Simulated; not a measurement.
Crystal: TiCo3.

```xyz
4
Lattice="3.5710 0.0000 0.0000 0.0000 3.5710 0.0000 0.0000 0.0000 3.5710" Properties=species:S:1:pos:R:3 pbc="T T T"
Co    1.7855    1.7855    0.0000
Co    1.7855    0.0000    1.7855
Co    0.0000    1.7855    1.7855
Ti    0.0000    0.0000    0.0000
```

Base run:

* Program: an electronic-structure code
* Functional: r2SCAN
* Potentials or basis: all-electron LAPW, scalar-relativistic
* Cutoff: 276 eV
* Density cutoff: 1102 eV
* Basis error allowed: 0.002 eV/atom
* k mesh: 8 × 8 × 8
* Occupations: fermi-dirac, width 0.05 eV
* Spin: collinear spin, ferromagnetic start
* Starting moments: [2.0, 2.0, 2.0, 1.0] μB

Its results: pressure 3.3 GPa; net moment 2.89 μB per cell; site moments Co +1.30; Ti -0.70 μB.

Task: The run is repeated on the same cell with these changes: functional from r2SCAN to LDA. What comes out?

Result: Pressure -15.4 GPa; net moment 0.64 μB per cell; site moments Co +0.25; Ti -0.08 μB.

Not every run made on this cell is shown here.

Wall time of the runs with 4 atoms in the input: LDA band structure, 19 s; r2SCAN band structure, 35 s. They ran on 4 threads of Arm Neoverse V2. This isn't a like-for-like benchmark. The hosts were shared, and the program was a development build.
